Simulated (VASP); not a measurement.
Crystal: TmPd.

```
Tm Pd
1.0
     3.43700    0.00000    0.00000
     0.00000    3.43700    0.00000
     0.00000    0.00000    3.43700
Tm Pd
1 1
Direct
  0.50000 0.50000 0.50000
  0.00000 0.00000 0.00000
```

```yaml
Program: VASP 6.6.1
Task: single point
Functional: PBE
Potentials_or_basis: VASP PAW PBE potentials, release 64 (Tm, Pd)
Cutoff: 520 eV
k_mesh: 8 × 8 × 8
Occupations: fermi-dirac, width 0.05 eV
Spin: collinear spin, ferromagnetic start
Starting_moments: "[2.0, 0.0] μB"
```

On this cell: pressure 5.1 GPa; largest force zero by symmetry; net moment 1.40 μB per cell; site moments Tm +1.41; Pd -0.01 μB; band gap on the k mesh none (metal or under the smearing width).

The same run follows on a disturbed copy (atoms moved at random, drawn with an rms of 0.05 Å):

```
Tm Pd
1.0
     3.43700    0.00000    0.00000
     0.00000    3.43700    0.00000
     0.00000    0.00000    3.43700
Tm Pd
1 1
Direct
  0.49176 0.50828 0.50353
  0.00247 0.01064 0.00490
```

Q: What changes?

A: The energy (extrapolated to zero smearing) moves by -4.9 meV/atom; pressure 5.2 GPa; largest force 0.142 eV/Å; net moment 1.40 μB per cell; site moments Tm +1.41; Pd -0.01 μB; band gap on the k mesh none (metal or under the smearing width).

Forces on the atoms (eV/Å):
```
Tm   0.137  0.030  0.018
Pd  -0.137 -0.030 -0.018
```

Stress tensor (GPa, compression positive):
```
5.15 0.01 0.01
0.01 5.19 0.00
0.01 0.00 5.27
```

The energy falls, though the first cell shows no forces: that form is unstable against this distortion, unless noise or another electronic state is at work.

Caveats: the magnetic or orbital state may not be the lowest; spin-orbit coupling is left out, which moves the levels of the heavy elements; without U or exact exchange the f levels are misplaced, which can close gaps and shift moments and volumes.

Timing: of two timed runs behind this (PBE single point; inputs of 2 atoms), the shorter took 73 s of wall time and the longer 21 min, on one MPI rank of Intel Xeon 6975P-C (Granite Rapids). Launch command: `mpirun -np 1 vasp_std > vasp.out`. The hosts were shared, so the times are rough.
